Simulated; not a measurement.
Input and command of a calculation (plane waves; scalar-relativistic PAW potentials unless the input names others):

```yaml
crystal:
  lattice:
    - [0.0, 2.1898629697, 2.1898629697]
    - [2.1898629697, 0.0, 2.1898629697]
    - [2.1898629697, 2.1898629697, 0.0]
  atoms:
    - { symbol: Si, position: [0.75, 0.75, 0.75] }
    - { symbol: C, position: [0.0, 0.0, 0.0] }
basis:
  ecutwfc: 420
kpoints:
  mp_grid: { grid: [10, 10, 10] }
hamiltonian:
  xc: pbe
scf:
  occupations: { method: gaussian, width: 0.02 }
  max_iter: 80
output:
  forces: true
  eigenvalues: true
  STRESS: true
```

```bash
dft run input.yaml --threads 4 --pin off --max-ram 8192MiB --backend cpu --events-out ev --progress --plain --runs-dir out
```

Problem. Will this input run?

Solution. The program refuses it, because of a misspelt key (the key output.stress typed as STRESS). With the key spelt rightly it is accepted.

Abridged log:
```
Error: YAML parse error: error: line 21 column 3: unknown field `STRESS`, expected one of write_density, write_potential, write_potential_components, volumetric_format, write_bands, fatbands, populations, hubbard, elf, band_densities, bader, dos, optics, efg, charged_corrections, wannier, polarization, topological_invariants, transmission, current_voltage, crpa, pair_interaction, rpa_energy, embedding, core_levels, xc_energy_on_converged_density, boltztrap, local_orbitals, orbitals, eigenstates, states_by_energy, atomic_orbital_hamiltonian, active_space, given_orbital_levels, support_matrices, ...
  --> <input>:21:3
   |
19 |   forces: true
20 |   eigenvalues: true
21 |   STRESS: true
   |   ^ unknown field `STRESS`, expected one of write_density, write_potential, write_potential_components, volumetric_format, write_bands, fatbands, populations, hubbard, elf, band_densities, bader, dos, optics, efg, charged_corrections, wannier, polarization, topological_invariants, transmission, current_voltage, crpa, pair_interaction, rpa_energy, embedding, core_levels, xc_energy_on_converged_density, boltztrap, local_orbitals, orbitals, eigenstates, states_by_energy, atomic_orbital_hamiltonian, active_space, given_orbital_levels, support_matrices, forces, stress, cutoff_correction, eigen ...
```